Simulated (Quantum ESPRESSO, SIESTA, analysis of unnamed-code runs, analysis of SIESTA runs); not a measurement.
# Levels of V_N in GaN (P6_3mc), rung by rung (SIESTA)

We place the charge-transition levels of V_N in GaN (P6_3mc) with atom-centred orbitals, then repeat the energies at other levels of method to see what holds. Model: a cell of 72 host atoms with 1 N taken out.

Method: SIESTA numerical-orbital DFT, PBEsol, DZP basis, PseudoDojo 0.4.1 potentials converted to PSML; charged supercells in a uniform background, point-charge correction with alignment at far sites, in SIESTA 5.4.2.

**Measured values to reproduce.**

“Momentum selectivity and anisotropy effects in the nitrogen K-edge resonant inelastic X-ray scattering from GaN” (2004, arxiv:cond-mat/0412304) quotes from earlier work for GaN, wurtzite (quoted literature value, sample not specified): band gap (experimental optical band gap (direct, Gamma)) 3.4 eV [Rounded literature optical gap quoted in passing for comparison with the calculation …].

Report form: the programs' logs are mostly left out.

### 1. The starting structure

The cell holds 71 atoms: 36 Ga and 35 N. Cell: a = 9.608 Å, b = 9.608 Å, c = 10.426 Å, α = 90.0°, β = 90.0°, γ = 120.0°. It derives from GaN (space group P6_3mc). Nearest the centre at fractional (0.556, 0.444, 0.438): Ga34 at 1.96 Å, Ga26 at 1.96 Å, Ga57 at 1.96 Å, Ga33 at 1.97 Å, N35 at 3.20 Å, N39 at 3.20 Å, N59 at 3.20 Å, N28 at 3.20 Å.

Coordinates:

```xyz
71
Lattice="9.6085 -0.0017 0.0000 -4.8057 8.3203 0.0000 0.0000 0.0000 10.4264" Properties=species:S:1:pos:R:3 pbc="T T T"
Ga    1.6011    0.9242    2.6012
Ga   -0.0002    1.8487    5.2078
N     1.6011    0.9242    4.5663
N    -0.0002    1.8487    1.9597
Ga    1.6011    0.9242    7.8144
Ga   -0.0002    1.8487   10.4210
N     1.6011    0.9242    9.7795
N    -0.0002    1.8487    7.1729
Ga   -0.0008    3.6976    2.6012
Ga   -1.6021    4.6221    5.2078
N    -0.0008    3.6976    4.5663
N    -1.6021    4.6221    1.9597
Ga   -0.0008    3.6976    7.8144
Ga   -1.6021    4.6221   10.4210
N    -0.0008    3.6976    9.7795
N    -1.6021    4.6221    7.1729
Ga   -1.6027    6.4711    2.6012
Ga   -3.2040    7.3955    5.2078
N    -1.6027    6.4711    4.5663
N    -3.2040    7.3955    1.9597
Ga   -1.6027    6.4711    7.8144
Ga   -3.2040    7.3955   10.4210
N    -1.6027    6.4711    9.7795
N    -3.2040    7.3955    7.1729
Ga    4.8039    0.9236    2.6012
Ga    3.2027    1.8481    5.2078
N     4.8039    0.9236    4.5663
N     3.2027    1.8481    1.9597
Ga    4.8039    0.9236    7.8144
Ga    3.2027    1.8481   10.4210
N     4.8039    0.9236    9.7795
N     3.2027    1.8481    7.1729
Ga    3.2020    3.6971    2.6012
Ga    1.6008    4.6215    5.2078
N     1.6008    4.6215    1.9597
Ga    3.2020    3.6971    7.8144
Ga    1.6008    4.6215   10.4210
N     3.2020    3.6971    9.7795
N     1.6008    4.6215    7.1729
Ga    1.6001    6.4705    2.6012
Ga   -0.0012    7.3950    5.2078
N     1.6001    6.4705    4.5663
N    -0.0012    7.3950    1.9597
Ga    1.6001    6.4705    7.8144
Ga   -0.0012    7.3950   10.4210
N     1.6001    6.4705    9.7795
N    -0.0012    7.3950    7.1729
Ga    8.0067    0.9231    2.6012
Ga    6.4055    1.8475    5.2078
N     8.0067    0.9230    4.5663
N     6.4055    1.8475    1.9597
Ga    8.0067    0.9231    7.8144
Ga    6.4055    1.8475   10.4210
N     8.0067    0.9230    9.7795
N     6.4055    1.8475    7.1729
Ga    6.4048    3.6965    2.6012
Ga    4.8036    4.6210    5.2078
N     6.4048    3.6965    4.5663
N     4.8036    4.6210    1.9597
Ga    6.4048    3.6965    7.8144
Ga    4.8036    4.6210   10.4210
N     6.4048    3.6965    9.7795
N     4.8036    4.6210    7.1729
Ga    4.8029    6.4699    2.6012
Ga    3.2017    7.3944    5.2078
N     4.8029    6.4699    4.5663
N     3.2017    7.3944    1.9597
Ga    4.8029    6.4699    7.8144
Ga    3.2017    7.3944   10.4210
N     4.8029    6.4699    9.7795
N     3.2017    7.3944    7.1729
```

Screening for the image-charge correction: ε∞ = (5.90, 5.90, 6.09), ε0 = (10.22, 10.22, 11.31), from a response run on this crystal (DFPT, PBEsol, Quantum ESPRESSO) at that run's own cell.

The cell's shortest repeat is 9.6 Å.

The primitive cell was relaxed at this level beforehand, to 46.30 Å³.

The defect-free supercell was relaxed beforehand, from displaced atoms: they ended at most 0.01 Å from the sites they started about, so the symmetric structure holds.

### 2. Band edges

Levels are counted from the valence top, which comes from the unit cell, dense mesh; the energy of the host comes from the defect-free supercell at the defects' own k-points, so that the host's part of the sampling error cancels.

host.fdf

```
SystemName                      GaN
SystemLabel                     host
NumberOfSpecies                 2
NumberOfAtoms                   4
%block ChemicalSpeciesLabel
  1   31 Ga
  2    7 N
%endblock ChemicalSpeciesLabel
LatticeConstant                 1.0 Ang
%block LatticeVectors
     3.202819000    -0.000573000     0.000000000
    -1.601906000     2.773436000     0.000000000
     0.000000000     0.000000000     5.213207000
%endblock LatticeVectors
AtomicCoordinatesFormat         Fractional
%block AtomicCoordinatesAndAtomicSpecies
     0.666630562     0.333369142     0.498961580  1
     0.333369438     0.666630858     0.998961484  1
     0.666630874     0.333369142     0.875909972  2
     0.333369126     0.666630858     0.375910068  2
%endblock AtomicCoordinatesAndAtomicSpecies
%block kgrid.MonkhorstPack
   12   0   0  0.00
    0  12   0  0.00
    0   0   6  0.00
%endblock kgrid.MonkhorstPack
XC.Functional                   GGA
XC.Authors                      PBEsol
PAO.BasisSize                   DZP
PAO.EnergyShift                 0.005 Ry
Mesh.Cutoff                     300 Ry
OccupationFunction              FD
ElectronicTemperature           0.01 eV
MaxSCFIterations                150
SCF.MustConverge                true
SCF.Mixer.Method                Pulay
SCF.Mixer.Weight                0.2
SCF.Mixer.History               10
SCF.DM.Tolerance                1.0e-4
SCF.H.Tolerance                 1.0e-3 eV
WriteForces                     true
Charge.Mulliken                 end
```

Started as:

```sh
> OMP_NUM_THREADS=1 siesta host.fdf > host.out
```

Elapsed: 39 s, on 1 MPI rank of Intel Xeon 6975P-C (Granite Rapids), shared host; peak memory 0.26 GiB.

The gap at this level is 1.79 eV.

Test of the sampling: at one point at (¼, ¼, ¼) the host's energy lies 25 meV an atom below its value on the primitive cell's dense mesh, a warning that formation energies at this sampling may be off by tenths of an eV.

### 3. Relaxing each charge state

Each state starts from the atoms near the defect displaced at random, so that no symmetry of the ideal site is imposed. An odd electron count needs spin polarisation, and the total moment is held fixed to keep the state apart from its neighbours in spin. Basis functions without a nucleus stand at the vacant site, for electrons that may collect there. Charge +2 is shown in full.

defect.fdf

```
SystemName                      Ga36N35
SystemLabel                     defect
NumberOfSpecies                 3
NumberOfAtoms                   72
%block ChemicalSpeciesLabel
  1   31 Ga
  2    7 N
  3   -7 N_ghost
%endblock ChemicalSpeciesLabel
LatticeConstant                 1.0 Ang
%block LatticeVectors
     9.608457000    -0.001719000     0.000000000
    -4.805718000     8.320308000     0.000000000
     0.000000000     0.000000000    10.426414000
%endblock LatticeVectors
AtomicCoordinatesFormat         Fractional
%block AtomicCoordinatesAndAtomicSpecies
     0.224540543     0.115587947     0.252689631  1
     0.106639224     0.219948606     0.496287638  1
     0.225181974     0.110765642     0.441761065  2
     0.111123042     0.222210286     0.187955034  2
     0.222210187     0.111123047     0.749480790  1
     0.111123146     0.222210286     0.999480742  1
     0.222210291     0.111123047     0.937954986  2
     0.111123042     0.222210286     0.687955034  2
     0.216389921     0.442166571     0.248431743  1
     0.111123146     0.555543619     0.499480742  1
     0.225549820     0.443278209     0.434954427  2
     0.111123042     0.555543619     0.187955034  2
     0.222210187     0.444456381     0.749480790  1
     0.111123146     0.555543619     0.999480742  1
     0.222210291     0.444456381     0.937954986  2
     0.111123042     0.555543619     0.687955034  2
     0.222210187     0.777789714     0.249480790  1
     0.111123146     0.888876953     0.499480742  1
     0.222210291     0.777789714     0.437954986  2
     0.111123042     0.888876953     0.187955034  2
     0.222210187     0.777789714     0.749480790  1
     0.111123146     0.888876953     0.999480742  1
     0.222210291     0.777789714     0.937954986  2
     0.111123042     0.888876953     0.687955034  2
     0.556228545     0.113796520     0.253733401  1
     0.446262455     0.218491411     0.501146444  1
     0.557464978     0.110616604     0.433617114  2
     0.445927622     0.218154174     0.189409552  2
     0.555543521     0.111123047     0.749480790  1
     0.444456479     0.222210286     0.999480742  1
     0.555543625     0.111123047     0.937954986  2
     0.449181688     0.227544661     0.689090106  2
     0.551821381     0.446678391     0.249381578  1
     0.440633887     0.550380236     0.501652943  1
     0.447842788     0.554113817     0.185233422  2
     0.551086799     0.442857513     0.752645126  1
     0.444456479     0.555543619     0.999480742  1
     0.555543625     0.444456381     0.937954986  2
     0.441105516     0.551226039     0.691105307  2
     0.559474601     0.776012109     0.248362144  1
     0.444456479     0.888876953     0.499480742  1
     0.554476374     0.778779438     0.442460552  2
     0.444456375     0.888876953     0.187955034  2
     0.555543521     0.777789714     0.749480790  1
     0.444456479     0.888876953     0.999480742  1
     0.555543625     0.777789714     0.937954986  2
     0.444456375     0.888876953     0.687955034  2
     0.888876854     0.111123047     0.249480790  1
     0.772659434     0.221296638     0.501460193  1
     0.888876958     0.111123047     0.437954986  2
     0.777789709     0.222210286     0.187955034  2
     0.888876854     0.111123047     0.749480790  1
     0.777789813     0.222210286     0.999480742  1
     0.888876958     0.111123047     0.937954986  2
     0.777789709     0.222210286     0.687955034  2
     0.886504175     0.438521826     0.248959498  1
     0.773847267     0.556393447     0.496963618  1
     0.894177461     0.449049911     0.439336163  2
     0.781251684     0.556548946     0.184092694  2
     0.888876854     0.444456381     0.749480790  1
     0.777789813     0.555543619     0.999480742  1
     0.888876958     0.444456381     0.937954986  2
     0.773692875     0.550445388     0.690057005  2
     0.884684201     0.773444783     0.246739227  1
     0.781752091     0.889029162     0.496293771  1
     0.886923066     0.773846385     0.441573883  2
     0.777789709     0.888876953     0.187955034  2
     0.888876854     0.777789714     0.749480790  1
     0.777789813     0.888876953     0.999480742  1
     0.888876958     0.777789714     0.937954986  2
     0.777789709     0.888876953     0.687955034  2
     0.555543625     0.444456381     0.437954986  3
%endblock AtomicCoordinatesAndAtomicSpecies
%block kgrid.MonkhorstPack
    1   0   0  0.25
    0   1   0  0.25
    0   0   1  0.25
%endblock kgrid.MonkhorstPack
XC.Functional                   GGA
XC.Authors                      PBEsol
PAO.BasisSize                   DZP
PAO.EnergyShift                 0.005 Ry
Mesh.Cutoff                     300 Ry
NetCharge                       2.0
Spin                            polarized
%block DM.InitSpin
    26   0.200
    33   0.200
    34   0.200
    35   0.200
    57   0.200
%endblock DM.InitSpin
Spin.Fix                        true
Spin.Total                      1.0
OccupationFunction              FD
ElectronicTemperature           0.01 eV
MaxSCFIterations                150
SCF.MustConverge                true
SCF.Mixer.Method                Pulay
SCF.Mixer.Weight                0.1
SCF.Mixer.History               10
SCF.DM.Tolerance                3.0e-4
SCF.H.Tolerance                 3.0e-3 eV
WriteForces                     true
Charge.Mulliken                 end
SaveRho                         true
SaveElectrostaticPotential      true
Charge.Hirshfeld                end
Charge.Voronoi                  end
MD.TypeOfRun                    Broyden
MD.Steps                        90
MD.MaxForceTol                  0.04 eV/Ang
MD.MaxDispl                     0.15 Ang
WriteCoorStep                   true
AtomCoorFormatOut               Fractional
%block Geometry.Constraints
  atom [72]
%endblock Geometry.Constraints
```

Started as:

```sh
> OMP_NUM_THREADS=1 siesta defect.fdf > defect.out
```

It took 2 h on 1 MPI rank; peak memory 2.5 GiB.

The steps and moves of this run count from the displaced start.

Step by step:

```csv
step,energy less that of the first step (eV),largest force (eV/Å)
0,0.0000,1.8669
1,-0.5813,1.0207
2,-0.8724,1.0170
3,-0.9989,0.7701
4,-1.0835,0.5444
5,-1.1601,0.1672
6,-1.1740,0.1461
7,-1.1810,0.0655
8,-1.1832,0.0537
9,-1.1850,0.0325
```

The atoms that moved most (Å):

```csv
atom,dx,dy,dz,length
Ga57,0.174,0.068,0.081,0.204
Ga33,0.049,-0.021,-0.186,0.194
Ga34,-0.118,0.113,0.031,0.166
Ga26,-0.035,-0.137,0.042,0.147
Ga25,0.027,-0.033,-0.059,0.073
N58,-0.035,-0.055,-0.024,0.070
Ga1,-0.014,-0.049,-0.046,0.068
N35,-0.046,0.013,0.046,0.067
```

Neighbours of the ideal centre at the end:

```csv
atom,distance (Å)
Ga34,2.114
Ga57,2.119
Ga26,2.135
Ga33,2.153
N28,3.184
N35,3.185
N59,3.185
N63,3.193
N42,3.196
N58,3.197
N39,3.197
N66,3.197
N32,3.200
N11,3.202
N27,3.203
N3,3.204
```

Energies on the run's own zero. States near gap, by row:

```csv
spin,k,band,energy (eV),filled by count
up,0,317,-7.057,1
up,0,318,-6.986,1
up,0,319,-6.796,1
up,0,320,-6.733,1
up,0,321,-6.232,1
up,0,322,-3.83,0
up,0,323,-3.478,0
up,0,324,-3.438,0
up,0,325,-2.816,0
down,0,316,-7.065,1
down,0,317,-7.046,1
down,0,318,-6.977,1
down,0,319,-6.784,1
down,0,320,-6.724,1
down,0,321,-5.694,0
down,0,322,-3.611,0
down,0,323,-3.248,0
down,0,324,-3.175,0
```

The states that were run, at one point at (¼, ¼, ¼), on 1 MPI rank of Intel Xeon 6975P-C (Granite Rapids), shared host:

```csv
charge,moment (μB),outcome,structures computed,largest displacement of a host atom from its site (Å),lowest empty less highest filled level (eV),time
+1,0,converged,7,0.03,2.60,41 min
−1,0,converged,14,0.30,1.27,84 min
+2,1,converged,10,0.19,0.54,2 h
0,1,converged,14,0.14,0.39,2.3 h
+3,0,converged,18,0.41,1.47,2.2 h
```

Against the host's sites the lattice moves most at charge +3 (0.41 Å); the smallest move among the states is 0.03 Å.

### 4. Corrections and levels

A charged cell interacts with its images and the background. The point-charge term, screened by the static dielectric constant, takes that out, and the potential far from the defect is aligned with the host's. Chemical potentials: Ga (alpha-Ga (Cmce)) and N (N2 molecule), run alike.

By state, in eV; the first energy still holds the atoms taken out or put in:

```csv
charge,moment (μB),"energy over the host, electrons at the valence top",point-charge term,potential shift at far sites,its spread,correction
−1,0,286.885,0.206,0.057,0.036,0.149
0,1,284.938,0.000,-,-,0.000
+1,0,282.744,0.206,-0.005,0.024,0.201
+2,1,282.574,0.825,-0.063,0.054,0.699
+3,0,281.974,1.856,-0.116,0.096,1.509
```

Potentials at atomic sites for charge −1, some of the atoms; distances and the model charge refer to the site on which the defect was built:

```csv
atom,distance from that site (Å),potential less the host's (eV),point-charge model (eV)
Ga26,1.770,0.665,0.358
N58,3.097,0.603,0.061
N66,3.267,0.107,0.043
Ga64,3.714,0.048,-0.001
N8,4.520,-0.010,-0.049
Ga44,4.574,-0.048,-0.054
Ga41,4.933,0.048,-0.030
N47,5.540,-0.016,-0.066
Ga53,5.880,-0.062,-0.092
N15,6.107,-0.003,-0.088
N54,7.611,-0.045,-0.106
```

Over the charge states the far sites scatter by a standard deviation of up to 0.10 eV about the model once its mean shift is taken off, which is the uncertainty of the alignment.

Limit set by the element alone; other compounds of these elements are not counted. Chemical potentials from the elements' reference states: Ga 0.00 eV, N -1.62 eV. Formation energies (Ga-rich), with the Fermi level at the valence top and at the conduction bottom (gap 1.79 eV):

```csv
charge,at valence top (eV),at conduction bottom (eV),correction included (eV)
+3,1.29,6.67,1.51
+2,1.08,4.67,0.70
+1,0.76,2.55,0.20
0,2.75,2.75,0.00
−1,4.84,3.05,0.15
```

(Fermi level (eV), lowest formation energy (eV)): (0.00, 0.76), (0.16, 0.92), (0.33, 1.08), (0.49, 1.24), (0.65, 1.41), (0.81, 1.57), (0.98, 1.73), (1.14, 1.90), (1.30, 2.06), (1.47, 2.22), (1.63, 2.39), (1.79, 2.55)

Limit set by the element alone; other compounds of these elements are not counted. Chemical potentials from the elements' reference states: N 0.00 eV, Ga -1.62 eV. Formation energies (N-rich), with the Fermi level at the valence top and at the conduction bottom (gap 1.79 eV):

```csv
charge,at valence top (eV),at conduction bottom (eV),correction included (eV)
+3,2.92,8.30,1.51
+2,2.71,6.29,0.70
+1,2.38,4.17,0.20
0,4.37,4.37,0.00
−1,6.47,4.67,0.15
```

(Fermi level (eV), lowest formation energy (eV)): (0.00, 2.38), (0.16, 2.54), (0.33, 2.70), (0.49, 2.87), (0.65, 3.03), (0.81, 3.19), (0.98, 3.36), (1.14, 3.52), (1.30, 3.68), (1.47, 3.85), (1.63, 4.01), (1.79, 4.17)

So at this level: (+3/+2) at -0.21 eV (0.60 without the correction), (+2/+1) at -0.33 eV (0.17 without the correction), (+1/0) at 1.99 eV (2.19 without the correction) and (0/−1) at 2.10 eV (1.95 without the correction), in a gap of 1.79 eV. (+3/+2), (+2/+1), (+1/0) and (0/−1) lie outside the gap, so the charge beyond is not the lowest at any Fermi level in the gap, within the error of the correction. Charge +2 is not the lowest at any Fermi level, so the levels next to it are not crossed: the charge changes at (+3/+1), -0.27 eV.

### 5. SIESTA, PBEsol, DZP, energy shift 0.005 Ry, with orbitals at the vacancy, 2×2×2

The k-points change from one point at (¼, ¼, ¼) to 2×2×2 shifted by half a step on the same structures. A defect state disperses through its periodic images, and a carrier in a host band fills it differently at other k-points; both move the energies of the states that hold these electrons.

defect.fdf

```
SystemName                      Ga36N35
SystemLabel                     defect
NumberOfSpecies                 3
NumberOfAtoms                   72
%block ChemicalSpeciesLabel
  1   31 Ga
  2    7 N
  3   -7 N_ghost
%endblock ChemicalSpeciesLabel
LatticeConstant                 1.0 Ang
%block LatticeVectors
     9.608457000    -0.001719000     0.000000000
    -4.805718000     8.320308000     0.000000000
     0.000000000     0.000000000    10.426414000
%endblock LatticeVectors
AtomicCoordinatesFormat         Fractional
%block AtomicCoordinatesAndAtomicSpecies
     0.217712086     0.104875114     0.247911698  1
     0.116107558     0.226296982     0.498005259  1
     0.217429709     0.106526436     0.435563368  2
[... 23 atom lines left out ...]
     0.555286399     0.109224988     0.436091450  2
[... 5 atom lines left out ...]
     0.538983592     0.417698180     0.264513667  1
     0.478444927     0.564989355     0.503459962  1
     0.446441781     0.549334283     0.192250950  2
[... 22 atom lines left out ...]
     0.881147875     0.451173886     0.442156431  2
[... 1 atom line left out ...]
     0.889724871     0.444807865     0.750954451  1
[... 11 atom lines left out ...]
     0.555543625     0.444456381     0.437954986  3
%endblock AtomicCoordinatesAndAtomicSpecies
%block kgrid.MonkhorstPack
    2   0   0  0.50
    0   2   0  0.50
    0   0   2  0.50
%endblock kgrid.MonkhorstPack
XC.Functional                   GGA
XC.Authors                      PBEsol
PAO.BasisSize                   DZP
PAO.EnergyShift                 0.005 Ry
Mesh.Cutoff                     300 Ry
NetCharge                       -1.0
OccupationFunction              FD
ElectronicTemperature           0.01 eV
MaxSCFIterations                150
SCF.MustConverge                true
SCF.Mixer.Method                Pulay
SCF.Mixer.Weight                0.2
SCF.Mixer.History               10
SCF.DM.Tolerance                1.0e-4
SCF.H.Tolerance                 1.0e-3 eV
WriteForces                     true
Charge.Mulliken                 end
SaveRho                         true
SaveElectrostaticPotential      true
Charge.Hirshfeld                end
Charge.Voronoi                  end
```

Wall time 11 min (1 MPI rank); peak memory 1.9 GiB.

(Continued in part 2 of 2.)

[Logs are printed without paths, hosts, clocks, repeated set-up lines and the standing remarks that a program may print on its own settings, such as how far it seeks lower states.]

[Hosts, paths, dates, database ids (printed as entryN), source tags and the programs' standing remarks are cut or masked in the printed files.]

[For some hosts the program warned that the k-mesh of the response run may be too coarse for force constants and the static dielectric constant; such warnings are not shown here.]

[Charge tables in the logs are Mulliken or Hirshfeld populations, whose sizes and signs can differ; where basis functions stand at a vacancy, SIESTA counts their charge against the missing atom's valence.]

[In relaxation paths of CP2K, step 0 can be the structure after the first move, since the trajectory file begins there, and the last row can be the final structure solved once more.]

[This study's Quantum ESPRESSO runs used version 7.5.]
